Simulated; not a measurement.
# Cs2LiYCl6: core levels, part 2 of 2

Where do the core levels of Cs2LiYCl6 lie? The cell is a structure deposited in the COD. Planned: a relaxation, then the dielectric response, then core holes.

DFT, PBE, plane-wave PAW, default files, scalar-relativistic.

### 3 Dielectric tensor and Born charges

Input file input.yaml:

```yaml
crystal:
  lattice:
    - [0.0, 5.24285, 5.24285]
    - [5.24285, 0.0, 5.24285]
    - [5.24285, 5.24285, 0.0]
  atoms:
    - { symbol: Cs, position: [0.25, 0.25, 0.25] }
    - { symbol: Cs, position: [0.75, 0.75, 0.75] }
    - { symbol: Li, position: [0.5, 0.5, 0.5] }
    - { symbol: "Y", position: [0.0, 0.0, 0.0] }
    - { symbol: Cl, position: [0.7487989702, 0.2512010298, 0.2512010298] }
    - { symbol: Cl, position: [0.2512010298, 0.7487989702, 0.2512010298] }
    - { symbol: Cl, position: [0.2512010298, 0.7487989702, 0.7487989702] }
    - { symbol: Cl, position: [0.7487989702, 0.2512010298, 0.7487989702] }
    - { symbol: Cl, position: [0.2512010298, 0.2512010298, 0.7487989702] }
    - { symbol: Cl, position: [0.7487989702, 0.7487989702, 0.2512010298] }
kpoints:
  mp_grid: { grid: [5, 5, 5] }
scf:
  occupations: { method: fixed }
hamiltonian:
  xc: pbe
  pseudopotentials: { kind: paw }
output:
  forces: true
dielectric:
  field_mesh: kpoints
```

Launch:

```bash
$ dft run input.yaml --threads 1 --pin off --max-ram 2560MiB --backend cpu --events-out ev --progress --plain --runs-dir out
```

Output:

```text
Warning: RAYON_NUM_THREADS=1 ignored (pool sized by the plan → 1); use --threads N
[... 11 set-up lines as earlier in the session ...]
Crystal: 10 atoms, lattice volume = 288.225 Å³
Basis set: ecut = 420 eV, 5673 PW (Γ), exchange–correlation on 100×100×100 points (8 copies of the dense FFT grid, shifted against one another)
Bands: 47, of which v1, the nominal top of the filled ones, is band 37 counted from 1 (36 counted from 0)
[... 1 set-up line as earlier in the session ...]
k-points: 18 of 125 (irreducible under 8 space group operations, time reversal used)
[... 12 set-up lines as earlier in the session ...]
SCF iter   1: F=—  HF=-21893.353422 eV  |F-HF|=—  |Δ(HF+E_count)|=         —  Δρ=2.03e-4  dr2=4.71e-5  ethr=1.77e-3  ⟨swp⟩=5.3  Hψ=3201  notcnv=0  defer=127
preconditioner: auto → Resta (q_TF=auto, 2.175 Å⁻¹)  ε∞=3.3  [insulator: Δε(μ)=4.923 eV  Ē_g=11.092 eV  n_scr=58 (ndim 8)  ℏωp=16.9 eV  f_vac=0.020  ε∞_Penn≈3.3]
SCF iter   2: F=—  HF=-21893.353470 eV  |F-HF|=—  |Δ(HF+E_count)|=   4.84e-5  Δρ=1.17e-4  dr2=2.44e-5  ethr=6.37e-8  ⟨swp⟩=3.0  Hψ=2256  notcnv=0  defer=139
SCF iter   3: F=—  HF=-21893.353515 eV  |F-HF|=—  |Δ(HF+E_count)|=   4.48e-5  Δρ=3.94e-5  dr2=1.05e-5  ethr=3.29e-8  ⟨swp⟩=2.0  Hψ=1394  notcnv=0  defer=131
SCF iter   4: F=—  HF=-21893.353508 eV  |F-HF|=—  |Δ(HF+E_count)|=   7.44e-6  Δρ=1.64e-5  dr2=1.35e-6  ethr=1.42e-8  ⟨swp⟩=2.1  Hψ=999  notcnv=0  defer=124
SCF iter   5: F=—  HF=-21893.353425 eV  |F-HF|=—  |Δ(HF+E_count)|=   8.27e-5  Δρ=4.03e-6  dr2=4.78e-8  ethr=1.82e-9  ⟨swp⟩=2.0  Hψ=1097  notcnv=0  defer=115
SCF iter   6: F=—  HF=-21893.353425 eV  |F-HF|=—  |Δ(HF+E_count)|=   3.93e-8  Δρ=5.69e-7  dr2=1.04e-9  ethr=6.46e-11  ⟨swp⟩=2.0  Hψ=1317  notcnv=0  defer=115
SCF iter   7: F=—  HF=-21893.353425 eV  |F-HF|=—  |Δ(HF+E_count)|=  7.35e-10  Δρ=2.86e-7  dr2=3.21e-10  ethr=1.40e-12  ⟨swp⟩=2.0  Hψ=1324  notcnv=0  defer=115
SCF iter   8: F=-21893.353425 eV  HF=-21893.353425 eV  |F-HF|=4.37e-11  |Δ(HF+E_count)|=  1.09e-11  Δρ=9.80e-8  dr2=5.01e-11  ethr=1.00e-12  ⟨swp⟩=17.3  Hψ=5420  notcnv=0
SCF 1 converged in 8 iterations: F = -21893.353425 eV  dr2 = 5.01e-11
NSCF: frozen V_eff on 5 k-points
DFPT response loops at Γ: preconditioner auto → none (the input reference at scf.mixing.eps_inf says where Resta's filter doesn't serve); β = 0.50; Broyden in place of MSR1
SCF converged after 8 iterations
Free energy (F): -21893.353425 eV
Harris-Foulkes:  -21893.353425 eV  (|F-HF|=4.37e-11)
Internal energy: -21893.353425 eV  (E = F + TS)
E sigma→0 (E₀):  -21893.353425 eV
Fermi energy:    2.469156 eV
--- Per-component energies (eV) ---
  E_band       = -445.234511
  E_kinetic    = 1581.339451
  E_local      = -2886.714901  (includes V_loc(G=0)·N_el)
  E_nonlocal   = 247.058430
  E_hartree    = 952.655372
  E_xc         = -1179.894992
  E_vxc        = -1203.615534  (∫ρ·V_xc dr)
  E_paw        = -16935.604316  (= ΣΔE_a)
  E_vpaw       = -88.613163  (= ΣTr[D̂ρ^β])
  E_aug_tail   = 0.000547  (compensation charges beyond the density's cutoff)
  E_ewald      = -3672.193015
  E_smearing   = -0.000000  (= −TS)
  E_closure    = 0.000000  (closes the sum)
  Σ components = -21893.353425   (vs F -21893.353425, Δ=0.00e0)
--- Forces (eV/Å), atoms counted from 1 ---
  atom   1  Cs     0.00000000    -0.00000000     0.00000000
  atom   2  Cs    -0.00000000    -0.00000000    -0.00000000
  atom   3  Li     0.00000000    -0.00000000     0.00000000
  atom   4  Y     -0.00000000     0.00000000     0.00000000
  atom   5  Cl     0.00102804    -0.00000000    -0.00000000
  atom   6  Cl     0.00000000     0.00102804    -0.00000000
  atom   7  Cl    -0.00102804     0.00000000    -0.00000000
  atom   8  Cl    -0.00000000    -0.00102804     0.00000000
  atom   9  Cl    -0.00000000     0.00000000     0.00102804
  atom  10  Cl    -0.00000000    -0.00000000    -0.00102804
  max |Σ_I F_I| component: 6.72e-18 eV/Å
--- Band table (eV; the first three rows and the last of 18) ---
  k-point 0: bands = ["-41.4308", "-38.1656", "-18.2261", "-18.2261", "-18.2261", "-16.3093", "-16.2909", "-10.5614", "-10.1396", "-10.1396", "-10.1129", "-10.1129", "-10.1129", "-3.3403", "-3.3403", "-3.3403", "-3.1916", "-3.1916", "-3.1916", "-0.4528", "0.7366", "0.7366", "0.7366", "0.9967", "0.9967", "1.0259", "1.0259", "1.0259", "1.8702", "1.8702", "1.8702", "2.2543", "2.2543", "2.2543", "2.4692", "2.4692", "2.4692", "7.3936", "7.3936", "7.3936", "8.2377", "8.9193", "8.9193", "9.3781", "9.3781", "9.3781", "10.0906"]
  k-point 1: bands = ["-41.4308", "-38.1656", "-18.2263", "-18.2261", "-18.2261", "-16.3070", "-16.2923", "-10.5308", "-10.1856", "-10.1856", "-10.1592", "-10.0674", "-10.0674", "-3.3115", "-3.3115", "-3.2720", "-3.1900", "-3.1900", "-3.1551", "-0.3288", "0.6096", "0.6100", "0.6100", "0.9611", "1.0608", "1.0608", "1.1679", "1.1679", "1.7568", "1.7568", "1.9215", "1.9633", "2.2282", "2.2282", "2.3615", "2.3615", "2.4062", "7.4699", "7.4982", "7.4982", "8.6254", "9.1966", "9.1966", "9.4848", "9.4848", "9.5685", "10.0861"]
  k-point 2: bands = ["-41.4308", "-38.1656", "-18.2266", "-18.2261", "-18.2261", "-16.3017", "-16.2961", "-10.4542", "-10.2610", "-10.2210", "-10.2210", "-10.0330", "-10.0330", "-3.2497", "-3.2497", "-3.2020", "-3.2020", "-3.1456", "-3.1033", "-0.0705", "0.3896", "0.4967", "0.4967", "0.9417", "1.1625", "1.1625", "1.3477", "1.3477", "1.3894", "1.5605", "1.5605", "2.0593", "2.1546", "2.1546", "2.2048", "2.2048", "2.2498", "7.5730", "7.6447", "7.6447", "9.3929", "9.4637", "9.4637", "9.7897", "9.8392", "9.8392", "10.3038"]
  k-point 17: bands = ["-41.4308", "-38.1656", "-18.2265", "-18.2263", "-18.2262", "-16.2998", "-16.2970", "-10.4194", "-10.3403", "-10.1979", "-10.1222", "-10.1107", "-10.0508", "-3.2051", "-3.1953", "-3.1818", "-3.1431", "-3.1310", "-3.1226", "0.0376", "0.2335", "0.6393", "0.7176", "0.8938", "0.9761", "1.0712", "1.2818", "1.2981", "1.5629", "1.6352", "1.6529", "1.8223", "1.8926", "1.9375", "1.9955", "2.1303", "2.3010", "7.6418", "7.7460", "7.8911", "9.0639", "9.6005", "10.0715", "10.1811", "10.3968", "10.4494", "10.7016"]
--- Dielectric response (ions clamped): 1 representative field direction + reference, on 18 of 125 k-points (Σ response iterations 9) ---
  k mesh reduced under 8 symmetry operations, with k and −k counted as one. Each operation leaves every solved perturbation unchanged. A smaller set is not considered because the run solves the response to a homogeneous field
  ε∞ (high-frequency dielectric tensor):
        2.944828    -0.000000     0.000000
        0.000000     2.944828    -0.000000
       -0.000000     0.000000     2.944828
  Born effective charges Z* (e; rows j = field, columns β = displacement):
    site 0:
         1.33775   -0.00000    0.00000
         0.00000    1.33775   -0.00000
         0.00000    0.00000    1.33775
    site 1:
         1.33775   -0.00000    0.00000
         0.00000    1.33775   -0.00000
         0.00000    0.00000    1.33775
    site 2:
         1.42672   -0.00000    0.00000
         0.00000    1.42672   -0.00000
         0.00000    0.00000    1.42672
    site 3:
         3.46978   -0.00000    0.00000
         0.00000    3.46978   -0.00000
         0.00000    0.00000    3.46978
    site 4:
        -1.98227   -0.00000    0.00000
        -0.00000   -0.90187   -0.00000
        -0.00000    0.00000   -0.90187
    site 5:
        -0.90187    0.00000    0.00000
         0.00000   -1.98227   -0.00000
         0.00000   -0.00000   -0.90187
    site 6:
        -1.98227    0.00000    0.00000
         0.00000   -0.90187   -0.00000
        -0.00000    0.00000   -0.90187
    site 7:
        -0.90187   -0.00000    0.00000
        -0.00000   -1.98227   -0.00000
         0.00000   -0.00000   -0.90187
    site 8:
        -0.90187   -0.00000    0.00000
         0.00000   -0.90187    0.00000
         0.00000    0.00000   -1.98227
    site 9:
        -0.90187   -0.00000   -0.00000
         0.00000   -0.90187    0.00000
        -0.00000    0.00000   -1.98227
  Z* charge neutrality: 9.058e-5 e pre-enforcement
  k-mesh period / interband length: 37.1 Å / 1.33 Å = 27.84 at k = (0.0000, 0.0000, 0.0000), direct gap 4.924 eV — 14 or more, which is no proof of convergence
```

Wall time 1.7 min (1 thread of Arm Neoverse V2, shared host); peak memory 1.3 GiB.

Principal values of ε∞: 2.94, 2.94, 2.94; mean 2.94.

| element | atoms | principal values of Z* (e) | mean |
| --- | --- | --- | --- |
| Cs | 1, 2 | +1.34, +1.34, +1.34 | +1.34 |
| Li | 3 | +1.43, +1.43, +1.43 | +1.43 |
| Y | 4 | +3.47, +3.47, +3.47 | +3.47 |
| Cl | 5, 6, 7, 8, … | -1.98, -0.90, -0.90 | -1.26 |

### 4 Core-level binding energies

Changes to input.yaml since step 3:

```diff
@@ -17,3 +17,3 @@
 kpoints:
-  mp_grid: { grid: [5, 5, 5] }
+  mp_grid: { grid: [3, 3, 3] }
 scf:
@@ -25,3 +25,9 @@
   forces: true
-dielectric:
-  field_mesh: kpoints
+  efg:
+    quadrupole_moments_barn: { Cs: -0.00343, Li: -0.0401, Cl: -0.08112 }
+    contact_densities: true
+  core_levels:
+    shells: { "Y": "3d", Cs: "3d", Cl: "2p" }
+    counted_from: valence_top
+    eps_inf: [2.945, 2.945, 2.945]
+    add_spin: false
```

Launch:

```bash
$ dft run input.yaml --threads 1 --pin off --max-ram 2560MiB --backend cpu --events-out ev --progress --plain --runs-dir out
```

Output:

```text
Warning: RAYON_NUM_THREADS=1 ignored (pool sized by the plan → 1); use --threads N
Y, Cs: output.efg is read without spin–orbit coupling, which moves field gradients at and beside such atoms by some per cent and up to a factor of two; PAW files take it under magnetization.noncollinear and magnetization.spin_orbit
[... 11 set-up lines as earlier in the session ...]
Crystal: 10 atoms, lattice volume = 288.225 Å³
Basis set: ecut = 420 eV, 5673 PW (Γ), exchange–correlation on 100×100×100 points (8 copies of the dense FFT grid, shifted against one another)
Bands: 47, of which v1, the nominal top of the filled ones, is band 37 counted from 1 (36 counted from 0)
[... 2 set-up lines as earlier in the session ...]
k-points: 4 of 27
[... 12 set-up lines as earlier in the session ...]
SCF iter   1: F=—  HF=-21893.352625 eV  |F-HF|=—  |Δ(HF+E_count)|=         —  Δρ=2.02e-4  dr2=4.55e-5  ethr=1.77e-3  ⟨swp⟩=5.2  Hψ=720  notcnv=0  defer=27
preconditioner: auto → Resta (q_TF=auto, 2.175 Å⁻¹)  ε∞=3.3  [insulator: Δε(μ)=4.923 eV  Ē_g=11.088 eV  n_scr=58 (ndim 8)  ℏωp=16.9 eV  f_vac=0.020  ε∞_Penn≈3.3]
SCF iter   2: F=—  HF=-21893.352556 eV  |F-HF|=—  |Δ(HF+E_count)|=   6.90e-5  Δρ=1.17e-4  dr2=2.38e-5  ethr=6.15e-8  ⟨swp⟩=3.5  Hψ=502  notcnv=0  defer=30
SCF iter   3: F=—  HF=-21893.352595 eV  |F-HF|=—  |Δ(HF+E_count)|=   3.94e-5  Δρ=4.38e-5  dr2=1.12e-5  ethr=3.21e-8  ⟨swp⟩=2.0  Hψ=315  notcnv=0  defer=31
SCF iter   4: F=—  HF=-21893.352595 eV  |F-HF|=—  |Δ(HF+E_count)|=   9.43e-8  Δρ=1.76e-5  dr2=1.34e-6  ethr=1.51e-8  ⟨swp⟩=2.0  Hψ=208  notcnv=0  defer=31
iter 5 did not close the SCF: its close was put off for the readings that it lacked (scf_convergence_deferred on its scf_iter line)
SCF iter   5: F=-21893.352596 eV  HF=-21893.352596 eV  |F-HF|=3.59e-8  |Δ(HF+E_count)|=   4.66e-7  Δρ=2.95e-6  dr2=1.93e-8  ethr=1.80e-9  ⟨swp⟩=2.0  Hψ=247  notcnv=0  defer=31
SCF iter   6: F=-21893.352596 eV  HF=-21893.352596 eV  |F-HF|=2.91e-11  |Δ(HF+E_count)|=   4.64e-8  Δρ=6.69e-7  dr2=1.50e-9  ethr=2.61e-11  ⟨swp⟩=13.2  Hψ=1203  notcnv=0
SCF 1 converged in 6 iterations: F = -21893.352596 eV  dr2 = 1.50e-9
── core hole 1/3: 3d of Cs 0 ──
── 3d of Cs 0: 718.825 eV over the cell without the hole, in 9 iterations ──
── core hole 2/3: 3d of Y 3 ──
── 3d of Y 3: 151.678 eV over the cell without the hole, in 10 iterations ──
── core hole 3/3: 2p of Cl 4 ──
── 2p of Cl 4: 193.166 eV over the cell without the hole, in 9 iterations ──
SCF converged after 6 iterations
Free energy (F): -21893.352596 eV
Harris-Foulkes:  -21893.352596 eV  (|F-HF|=2.91e-11)
Internal energy: -21893.352596 eV  (E = F + TS)
E sigma→0 (E₀):  -21893.352596 eV
Fermi energy:    2.469409 eV
--- Per-component energies (eV) ---
  E_band       = -445.225300
  E_kinetic    = 1581.348442
  E_local      = -2886.727434  (includes V_loc(G=0)·N_el)
  E_nonlocal   = 247.058154
  E_hartree    = 952.663475
  E_xc         = -1179.897468
  E_vxc        = -1203.618676  (∫ρ·V_xc dr)
  E_paw        = -16935.605295  (= ΣΔE_a)
  E_vpaw       = -88.614158  (= ΣTr[D̂ρ^β])
  E_aug_tail   = 0.000547  (compensation charges beyond the density's cutoff)
  E_ewald      = -3672.193015
  E_smearing   = -0.000000  (= −TS)
  E_closure    = 0.000000  (closes the sum)
  Σ components = -21893.352596   (vs F -21893.352596, Δ=0.00e0)
--- Forces (eV/Å), atoms counted from 1 ---
  atom   1  Cs    -0.00000000    -0.00000000     0.00000000
  atom   2  Cs    -0.00000000     0.00000000     0.00000000
  atom   3  Li     0.00000000    -0.00000000    -0.00000000
  atom   4  Y     -0.00000000     0.00000000     0.00000000
  atom   5  Cl     0.00082987    -0.00000000    -0.00000000
  atom   6  Cl     0.00000000     0.00082987    -0.00000000
  atom   7  Cl    -0.00082987    -0.00000000     0.00000000
  atom   8  Cl    -0.00000000    -0.00082987     0.00000000
  atom   9  Cl    -0.00000000     0.00000000     0.00082987
  atom  10  Cl     0.00000000    -0.00000000    -0.00082987
  max |Σ_I F_I| component: 1.25e-17 eV/Å
--- PAW observables at the nuclei: V_zz in 10²¹ V/m², potentials from the cell's mean, atoms counted from 1 ---
  atom   1  Cs V_zz =    +0.000000   η = 0.0000   by run symmetry: forbidden   C_q = -0.0000 MHz
            electrostatic potential = -9372.796172 V   contact ρ = 1900600.610802 e/Å³
  atom   2  Cs V_zz =    +0.000000   η = 0.0000   by run symmetry: forbidden   C_q = -0.0000 MHz
            electrostatic potential = -9372.796172 V   contact ρ = 1900600.610802 e/Å³
  atom   3  Li V_zz =    -0.000000   η = 0.0000   by run symmetry: forbidden   C_q = +0.0000 MHz
            electrostatic potential = -166.526972 V   contact ρ = 94.238717 e/Å³
  atom   4  Y  V_zz =    -0.000000   η = 0.0000   by run symmetry: forbidden
            electrostatic potential = -5709.321818 V   contact ρ = 443891.854364 e/Å³
  atom   5  Cl V_zz =    +4.974110   η = 0.0000   by run symmetry: allowed   C_q = -9.7566 MHz
            electrostatic potential = -1774.809047 V   contact ρ = 24093.812941 e/Å³
  atom   6  Cl V_zz =    +4.974110   η = 0.0000   by run symmetry: allowed   C_q = -9.7566 MHz
            electrostatic potential = -1774.809047 V   contact ρ = 24093.812941 e/Å³
  atom   7  Cl V_zz =    +4.974110   η = 0.0000   by run symmetry: allowed   C_q = -9.7566 MHz
            electrostatic potential = -1774.809047 V   contact ρ = 24093.812941 e/Å³
  atom   8  Cl V_zz =    +4.974110   η = 0.0000   by run symmetry: allowed   C_q = -9.7566 MHz
            electrostatic potential = -1774.809047 V   contact ρ = 24093.812941 e/Å³
  atom   9  Cl V_zz =    +4.974110   η = 0.0000   by run symmetry: allowed   C_q = -9.7566 MHz
            electrostatic potential = -1774.809047 V   contact ρ = 24093.812941 e/Å³
  atom  10  Cl V_zz =    +4.974110   η = 0.0000   by run symmetry: allowed   C_q = -9.7566 MHz
            electrostatic potential = -1774.809047 V   contact ρ = 24093.812941 e/Å³
--- Band table (eV) ---
  k-point 0: bands = ["-41.4309", "-38.1658", "-18.2263", "-18.2263", "-18.2263", "-16.3094", "-16.2910", "-10.5612", "-10.1393", "-10.1393", "-10.1126", "-10.1126", "-10.1126", "-3.3403", "-3.3403", "-3.3403", "-3.1917", "-3.1917", "-3.1917", "-0.4526", "0.7368", "0.7368", "0.7368", "0.9969", "0.9969", "1.0261", "1.0261", "1.0261", "1.8704", "1.8704", "1.8704", "2.2545", "2.2545", "2.2545", "2.4694", "2.4694", "2.4694", "7.3936", "7.3936", "7.3936", "8.2378", "8.9193", "8.9193", "9.3782", "9.3782", "9.3782", "10.0906"]
  k-point 1: bands = ["-41.4309", "-38.1658", "-18.2267", "-18.2263", "-18.2263", "-16.3037", "-16.2946", "-10.4814", "-10.2264", "-10.2124", "-10.2124", "-10.0408", "-10.0408", "-3.2709", "-3.2709", "-3.1948", "-3.1948", "-3.1845", "-3.1149", "-0.1523", "0.4545", "0.5235", "0.5235", "0.9220", "1.1236", "1.1236", "1.3108", "1.3108", "1.5775", "1.6126", "1.6126", "2.0066", "2.1965", "2.1965", "2.2311", "2.2311", "2.3082", "7.5465", "7.6067", "7.6067", "9.1450", "9.4780", "9.4780", "9.6252", "9.6252", "9.7611", "10.2395"]
  k-point 2: bands = ["-41.4309", "-38.1658", "-18.2267", "-18.2264", "-18.2264", "-16.3031", "-16.2944", "-10.4786", "-10.2830", "-10.1353", "-10.1228", "-10.1228", "-10.0848", "-3.2475", "-3.2475", "-3.1610", "-3.1546", "-3.1546", "-3.1397", "-0.1324", "0.3655", "0.6766", "0.7736", "0.7736", "0.9905", "1.2190", "1.2190", "1.3039", "1.5683", "1.7148", "1.7148", "1.7245", "1.9954", "1.9954", "2.1055", "2.1055", "2.4569", "7.4818", "7.8005", "7.8005", "8.9026", "9.5094", "9.7854", "9.8642", "10.1005", "10.2604", "10.5113"]
  k-point 3: bands = ["-41.4309", "-38.1658", "-18.2266", "-18.2266", "-18.2263", "-16.2985", "-16.2984", "-10.4047", "-10.3517", "-10.2136", "-10.1192", "-10.1075", "-10.0426", "-3.2078", "-3.1924", "-3.1726", "-3.1586", "-3.1289", "-3.1190", "0.0703", "0.2227", "0.5362", "0.8218", "0.8338", "1.0415", "1.0417", "1.2175", "1.3311", "1.5859", "1.6772", "1.6926", "1.7262", "1.8373", "2.0019", "2.0848", "2.0876", "2.2791", "7.6283", "7.7976", "7.8375", "9.1223", "9.5552", "10.1202", "10.1395", "10.2787", "10.5000", "10.7515"]
--- Core levels from the valence top (as output.core_levels.counted_from types it; a hole's nearest image at 7.4 Å) ---
  the holes have no spin, as output.core_levels.add_spin types it
  atom         alike  shell      binding/eV   shift/eV difference/eV images/eV   SCF
  Cs 0             2     3d         722.487     +0.000       718.825    +1.069     9
  Y 3              1     3d         155.074     +0.000       151.678    +1.069    10
  Cl 4             6     2p         196.714     +0.000       193.166    +1.069     9
  the dataset of Cs with a 3d hole: scattering error 0.006 eV; free atom: scalar-relativistic, large and small components
  the two lines of Cs's 3d: 3d3/2 +8.338 eV and 3d5/2 -5.559 eV off its levels, 2 : 3 in strength
  the dataset of Y with a 3d hole: scattering error 0.003 eV; free atom: scalar-relativistic, large and small components
  the two lines of Y's 3d: 3d3/2 +1.226 eV and 3d5/2 -0.817 eV off its levels, 2 : 3 in strength
  the dataset of Cl with a 2p hole: scattering error 0.000 eV (0.001 eV in the local channel); free atom: scalar-relativistic, large and small components
  the two lines of Cl's 2p: 2p1/2 +1.086 eV and 2p3/2 -0.543 eV off its levels, 1 : 2 in strength
  Cs 0 3d: small_cell
  Y 3 3d: small_cell
  Cl 4 2p: small_cell
  the highest filled level without a hole stands at 2.4694 eV, at the point (0.0000, 0.0000, 0.0000)
  Cs 0 3d: the alignment adds +0.1234 eV (standard deviation 0.1469 over 9 far atoms)
  Y 3 3d: the alignment adds -0.1424 eV (standard deviation 0.4471 over 3 far atoms)
  Cl 4 2p: the alignment adds +0.0090 eV (standard deviation 0.0704 over 7 far atoms)
  a level is its difference with the images' term at an eps_inf of 2.945, the alignment and the highest filled level
```

Wall time 26 s (1 thread of Arm Neoverse V2, shared host); peak memory 0.62 GiB.

The levels, counted from the valence-band top:

| atom | shell | alike | binding, weighted centre (eV) | shift (eV) | image term (eV) | lines (eV) |
| --- | --- | --- | --- | --- | --- | --- |
| Cs 1 | 3d | 2 | 722.49 | +0.00 | 1.07 | 3d3/2 730.83, 3d5/2 716.93 |
| Y 4 | 3d | 1 | 155.07 | +0.00 | 1.07 | 3d3/2 156.30, 3d5/2 154.26 |
| Cl 5 | 2p | 6 | 196.71 | +0.00 | 1.07 | 2p1/2 197.80, 2p3/2 196.17 |

Atoms are counted from 1 here and from 0 in the log's table.

Simulated Cs 3d line (Gaussians 0.7 eV wide):

binding energy (eV), intensity and a bar:
```
   714.43          0 
   715.44          0 
   716.39         19 ####################
   717.40         29 ##############################
   718.41          0 
   719.42          0 
   720.37          0 
   721.38          0 
   722.39          0 
   723.40          0 
   724.35          0 
   725.36          0 
   726.37          0 
   727.38          0 
   728.33          0 
   729.34          0 
   730.35         19 ####################
   731.37         13 #############
   732.31          0 
   733.33          0
```

### 5 Summary of results

The summary covers parts 1 to 2.

```
                                               quantity                                                                value
                                   ε∞, principal values                                                     2.94, 2.94, 2.94
Cs 3d binding energy (weighted centre of the two lines)                    722.49 eV; offsets 3d3/2 +8.34 eV, 3d5/2 -5.56 eV
 Y 3d binding energy (weighted centre of the two lines)                    155.07 eV; offsets 3d3/2 +1.23 eV, 3d5/2 -0.82 eV
Cl 2p binding energy (weighted centre of the two lines)                    196.71 eV; offsets 2p1/2 +1.09 eV, 2p3/2 -0.54 eV
                                         state (step 2)  gap on the mesh 4.92 eV, largest force 0.001 eV/Å, pressure 0.8 GPa
                       V_zz by site, step 2 (10²¹ V/m²)                                    Cs 0.00, Li 0.00, Y 0.00, Cl 4.97
                            largest C_Q in size, step 2                                                 9.76 MHz, ³⁵Cl at Cl
```

In words: The electronic dielectric constant averages 2.9. The levels are counted from the valence top. Absolute values at this level can be off by an eV or more, and the 3d and 4f lines of heavy atoms by several eV. Multiplets and satellites aren't calculated. A hole's nearest image is 7.4 Å away in this 10-atom cell. The program doubts some values: the cell is too small to check the potential alignment (Cs, Y, Cl). Site Cl (1 Li at 2.61 Å, 1 Y at 2.63 Å, angle 180°) carries the largest gradient. At Cs, Li, Y the site symmetry forces it to zero. The gap, too, lacks spin–orbit coupling.
